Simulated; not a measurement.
Debugging a calculation of SnAu

The input below was meant for crystalline SnAu, with PBEsol, plane waves and PAW.

```yaml
crystal:
  lattice:
    - [4.3139984447, 0.0, 0.0]
    - [-2.1569992223, 3.736032245, 0.0]
    - [0.0, 0.0, 5.512]
  atoms:
    - { symbol: Sn, position: [0.3333333333, 0.6666666667, 0.25] }
    - { symbol: Sn, position: [0.6666666667, 0.3333333333, 0.75] }
    - { symbol: Au, position: [0.0, 0.0, 0.0] }
    - { symbol: Au, position: [0.0, 0.0, 0.5] }
basis:
  ecutwfc: 420
kpoints:
  mp_grid: { grid: [12, 12, 8] }
hamiltonian:
  xc: pbesol
scf:
  occupations: { method: fixed }
output:
  forces: true
  stress: true
  eigenvalues: true
```

Command:

```bash
dft run input.yaml --threads 1 --pin off --max-ram 2560MiB --backend cpu --events-out ev --progress --plain --runs-dir out
```

The program printed (HF is the Harris–Foulkes energy, dr2 the density residual in eV):

```text
Pseudopotential: Sn, paw, valence charge 14, recommended cutoff 420 eV (normal)
Pseudopotential: Au, paw, valence charge 19, recommended cutoff 420 eV (normal)
Crystal: 4 atoms, lattice volume = 88.838 Å³
Basis set: ecut = 420 eV, 1753 PW (Γ), exchange–correlation on 60×60×80 points (8 copies of the dense FFT grid, shifted against one another)
Bands: 40, of which v1, the nominal top of the filled ones, is band 33 counted from 1 (32 counted from 0)
Symmetry: 24 space group operations
Space group: P63/mmc (ITA 194), of the structure as read, at distance tolerance 4.5e-5 Å
k-points: 95 of 1152
PAW frozen core: Sn, regenerated for the run's functional, and the local potential with it (the file was generated under x = pbe(κ = 0.804, μ = 0.2195), c = pbe(β = 0.0667))
PAW frozen core: Au, regenerated for the run's functional, and the local potential with it (the file was generated under x = pbe(κ = 0.804, μ = 0.2195), c = pbe(β = 0.0667))
Initial density: superposition of atomic densities, corrected by the library's trained network
SCF iter   1: HF=-37913.804802 eV  Δρ=6.10e-3  dr2=3.48e-2
SCF iter   2: HF=-37913.795535 eV  Δρ=1.98e-3  dr2=2.30e-3
SCF iter   3: HF=-37913.794940 eV  Δρ=8.84e-4  dr2=5.43e-4
SCF iter   4: HF=-37913.794822 eV  Δρ=1.62e-4  dr2=3.20e-5
SCF iter   5: HF=-37913.794822 eV  Δρ=4.30e-5  dr2=1.25e-6
SCF iter   6: F=-37913.794822 eV  HF=-37913.794822 eV  Δρ=7.05e-6  dr2=4.74e-8
WARN: a fill by count may have filled part of one level: at k-index 19 the highest filled band, 15.911816 eV, and the lowest empty band, 15.911816 eV, stand 1.776e-15 eV apart, within the solve's uncertainty, 3.162e-4 eV. If they are one level, whatever splits it, however little, can move the result …
SCF 1 converged in 6 iterations: F = -37913.794822 eV  dr2 = 4.74e-8
SCF converged after 6 iterations
Free energy (F): -37913.794822 eV
E sigma→0 (E₀):  -37913.794822 eV
Fermi energy:    17.140314 eV
--- Forces (eV/Å), atoms counted from 1 ---
  atom   1  Sn    -0.00000000     0.00000000     0.00000000
  atom   2  Sn     0.00000000    -0.00000000     0.00000000
  atom   3  Au     0.00000000    -0.00000000    -0.00000000
  atom   4  Au     0.00000000    -0.00000000     0.00000000
--- Stress (GPa, compression-positive) ---
        2.056547       0.000000       0.000000
        0.000000       2.056547       0.000000
        0.000000       0.000000       1.267184
  P = ⅓ Tr σ = 1.7934 GPa (17.934 kbar)
```

Question: The run finished without an error. What is wrong all the same?

Answer: The fault is fixed occupations on a metal. Bands cross the Fermi level, so no fixed count of filled bands holds at every k-point. The cure is a smearing.

The change to the input:

```diff
 scf:
-  occupations: { method: fixed }
+  occupations: { method: gaussian, width: 0.1 }
```

Result of the mended run: no gap, a pressure of 1.58 GPa. The faulty run's energy lay 185 meV per atom higher. The faulty run also carried warnings: band overlap at count; metallic iterate.

Time of the mended run: 22 s on 1 thread of Arm Neoverse V2, on a shared host, peak memory 0.49 GiB.